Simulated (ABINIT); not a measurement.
A calculation with ABINIT 10.8.3 (patched build) of ScTe (ASE script, structure from a P1 CIF):

Contents of run.py:

```python
import json, os
import numpy as np
from ase.units import GPa
from ase.calculators.abinit import Abinit, AbinitProfile
from ase.io import read

atoms = read('ScTe.cif')

profile = AbinitProfile(command='abinit', pp_paths=[os.path.abspath('pseudos')])
params = dict(
    pps='pawxml', xc='PBE',
    ecut=408.1708,
    pawecutdg=816.3416,
    kptopt=1,
    ngkpt=[8, 8, 4],
    nshiftk=1,
    shiftk=[0.0, 0.0, 0.0],
    ixc=11,
    nband=21,
    occopt=3,
    tsmear=0.05,
    nstep=100,
    tolvrs=1e-09,
    prtwf=0,
    prtden=0,
)

atoms.calc = Abinit(profile=profile, directory='run', **params)
energy = atoms.get_potential_energy()
forces = atoms.get_forces()
stress = atoms.get_stress()
print(f'energy {energy:.6f} eV')
print('forces (eV/A)')
print(np.round(forces, 5))
print('stress (GPa, Voigt, tension positive)', np.round(stress / GPa, 4))
json.dump(dict(energy=energy, forces=forces.tolist(), stress=stress.tolist(), cell=atoms.cell.tolist(), frac=atoms.get_scaled_positions(wrap=False).tolist()), open('results.json', 'w'))
```

File ScTe.cif:

```cif
data_ScTe
_cell_length_a 4.12200000
_cell_length_b 4.12200000
_cell_length_c 6.73500000
_cell_angle_alpha 90.00000000
_cell_angle_beta 90.00000000
_cell_angle_gamma 120.00000000
_space_group_name_H-M_alt 'P1'
_space_group_name_Hall 'P 1'
_space_group_IT_number 1
loop_
_space_group_symop_operation_xyz
'x,y,z'
loop_
_atom_site_label
_atom_site_type_symbol
_atom_site_symmetry_multiplicity
_atom_site_Wyckoff_symbol
_atom_site_fract_x
_atom_site_fract_y
_atom_site_fract_z
_atom_site_occupancy
Te1 Te 1 a 0.6666666667 0.3333333333 0.7500000000 1
Te2 Te 1 a 0.3333333333 0.6666666667 0.2500000000 1
Sc1 Sc 1 a 0.0000000000 0.0000000000 0.5000000000 1
Sc2 Sc 1 a 0.0000000000 0.0000000000 0.0000000000 1
```

Potentials or basis: JTH PAW PBE v2.0.

Command:

```sh
$ python run.py
```

Problem. Write the same calculation in another form: native input, structure from a POSCAR.

Solution. As run:

run.abi

```
# Pseudopotentials
pp_dirpath "./"
pseudos "Te.GGA_PBE-JTH.xml, Sc.GGA_PBE-JTH.xml"

# Structure
structure "poscar:POSCAR"
natom 4

# Plane-wave basis
ecut 15.0
pawecutdg 30.0

# k points
kptopt 1
ngkpt 8 8 4
nshiftk 1
shiftk 0.0 0.0 0.0

# Exchange and correlation
ixc 11

# Bands and occupations
nband 21
occopt 3
tsmear 0.00183747

# SCF cycle
nstep 100
tolvrs 1.0e-9

# Output
iomode 3
prtwf 0
prtden 0
prteig 0
prtebands 0
```

The input POSCAR:

```
ScTe
1.0
    4.1220000000      0.0000000000      0.0000000000
   -2.0610000000      3.5697567144      0.0000000000
    0.0000000000      0.0000000000      6.7350000000
Te Sc
2 2
Direct
    0.6666666667      0.3333333333      0.7500000000  Te
    0.3333333333      0.6666666667      0.2500000000  Te
    0.0000000000      0.0000000000      0.5000000000  Sc
    0.0000000000      0.0000000000      0.0000000000  Sc
```

Potentials or basis: JTH PAW PBE v2.0.

Command:

```console
$ abinit run.abi > log 2>&1
```

Both were run:

|  | ASE script, structure from a P1 CIF | native input, structure from a POSCAR |
| --- | --- | --- |
| Pressure | 2.9 GPa | 2.9 GPa |
| Band gap on the k mesh | none (metal or under the smearing width) | none (metal or under the smearing width) |
| Valence electrons inside the program's atomic spheres | Te 3.24; Sc 9.19 | Te 3.24; Sc 9.19 |

Keys that steer only the numerical path or the files written may differ.

Of two timed runs behind this (PBE single point; inputs of 4 atoms), the shorter needed 59 s of wall time and the longer 60 s, on one thread of AMD EPYC 7R43 (Zen 3). The hosts were shared with other jobs.
